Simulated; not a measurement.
Geometry optimisation: input, command and trajectory.

```yaml
crystal:
  lattice:
    - [0.0, 2.2830935952, 2.2830935952]
    - [2.2830935952, 0.0, 2.2830935952]
    - [2.2830935952, 2.2830935952, 0.0]
  atoms:
    - { symbol: Be, position: [0.25, 0.25, 0.25] }
    - { symbol: Be, position: [0.75, 0.75, 0.75] }
    - { symbol: B, position: [0.0, 0.0, 0.0] }
basis:
  ecutwfc: 420
kpoints:
  mp_grid: { grid: [16, 16, 16] }
hamiltonian:
  xc: pbe
scf:
  occupations: { method: gaussian, width: 0.1 }
output:
  forces: true
  stress: true
  eigenvalues: true
relax:
  adjacent_minimum: "off"
  f_tol: 0.005
  max_steps: 80
  cell: { stress_tol: 0.05 }
```

```bash
dft run input.yaml --threads 2 --pin off --max-ram 5120MiB --backend cpu --events-out ev --progress --plain --runs-dir out
```

Method: DFT PBE, scalar-relativistic, plane waves, PAW.

Of 4 frames 3 are shown, positions in Å and forces in eV/Å; the SCF threshold varies from step to step. Steps run on the plane waves of an earlier cell, with a Pulay correction in the pressure. The basis is chosen afresh for the last frame, the zero of the energies, and at times for earlier ones too; energy and pressure step there, also at an unchanged geometry.

```xyz
3
Lattice="0.0000 2.2831 2.2831 2.2831 0.0000 2.2831 2.2831 2.2831 0.0000" Properties=species:S:1:pos:R:3:forces:R:3 pbc="T T T" step=1 free_energy_over_end_meV_per_atom=0.01 pressure_GPa=0.27
Be    1.1415    1.1415    1.1415    0.0000    0.0000    0.0000
Be    3.4246    3.4246    3.4246    0.0000    0.0000    0.0000
B     0.0000    0.0000    0.0000    0.0000    0.0000    0.0000
3
Lattice="0.0000 2.2838 2.2838 2.2838 0.0000 2.2838 2.2838 2.2838 0.0000" Properties=species:S:1:pos:R:3:forces:R:3 pbc="T T T" step=2 free_energy_over_end_meV_per_atom=0.01 pressure_GPa=0.13
Be    1.1419    1.1419    1.1419    0.0000    0.0000    0.0000
Be    3.4257    3.4257    3.4257    0.0000    0.0000    0.0000
B     0.0000    0.0000    0.0000    0.0000    0.0000    0.0000
3
Lattice="0.0000 2.2845 2.2845 2.2845 0.0000 2.2845 2.2845 2.2845 0.0000" Properties=species:S:1:pos:R:3:forces:R:3 pbc="T T T" step=4 free_energy_over_end_meV_per_atom=0.00 pressure_GPa=0.00
Be    1.1423    1.1423    1.1423    0.0000    0.0000    0.0000
Be    3.4268    3.4268    3.4268    0.0000    0.0000    0.0000
B     0.0000    0.0000    0.0000    0.0000    0.0000    0.0000
```

Time: 4.8 s on 2 threads of Arm Neoverse V1, on a shared host, peak memory 0.32 GiB.